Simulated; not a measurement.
GdS: the change of pressure with volume per atom

All results are calculated. Periodic Kohn-Sham DFT of a crystal at fixed atoms; pressure and stress are positive in compression; the energy is the free energy less that of spherical unpolarised free atoms; site moments are those in the method's own spheres, positive along +z.

Cell of the first row (space group Fm-3m, No. 225):
```
cell vectors (Å)
   0.0000     2.7482     2.7482
   2.7482     0.0000     2.7482
   2.7482     2.7482     0.0000
atoms (fractions of the cell vectors)
Gd  0.00000  0.00000  0.00000
S   0.50000  0.50000  0.50000
```

Settings of every row: method frozen-core PAW; functional PBEsol; relativity scalar; k mesh 10x10x10; filling fermi-dirac; smearing width 0.05 eV; wave cutoff 420 eV; paw set soft_2.

Atom:
```csv
element,start moment (bohr magneton)
Gd,7
S,0
```

Limits: PAW files made with PBE; no spin-orbit coupling on heavy atoms; open f shell, the state may not be the lowest; the cell comes from a prototype or a list of computed structures and needn't be the stable phase; with one magnetic atom in the cell only parallel moments are possible.

```csv
row,volume per atom (Å³),pressure (GPa)
1,20.756,1.434
2,21.302,-1.006
3,21.849,?
4,22.395,-4.951
5,22.941,-6.533
```

Cell moment is 6.76 bohr magneton in every row.

Question: what pressure should row 3 give?

Worked fit of pressure. Take u = (V_r/V)^(2/3) − 1 with V_r = 21.849 Å³ an atom, which is twice the finite (Eulerian) strain; such expansions in the strain, on which the Birch-Murnaghan equation of state is built, carry the rest volume and the bulk modulus. The shown rows have u = 0.03481, 0.01705, -0.01632, -0.03199. Least squares give pressure = −3.1233 + 118.182 × u + 364.49 × u² GPa; a straight line predicts inner rows, each left out in turn, worse (root mean square 0.24 against 0.0096 GPa). The rows lie off it by 0.002, -0.004, 0.004, -0.002. The withheld row has u = 0, so the fit gives −3.1233 + 118.182 × (0) + 364.49 × (0)² = -3.123 GPa.

The calculation gave -3.12 GPa. The fit lies 0.003 GPa (0.038 % of the column's range) below it; its largest miss of a shown row is 0.004 GPa.

Cost: 5 timed runs behind this (inputs of 2 atoms) took 8.1 to 20 s of wall time each (median 10 s), on one thread (processor not recorded). The program was a development build.
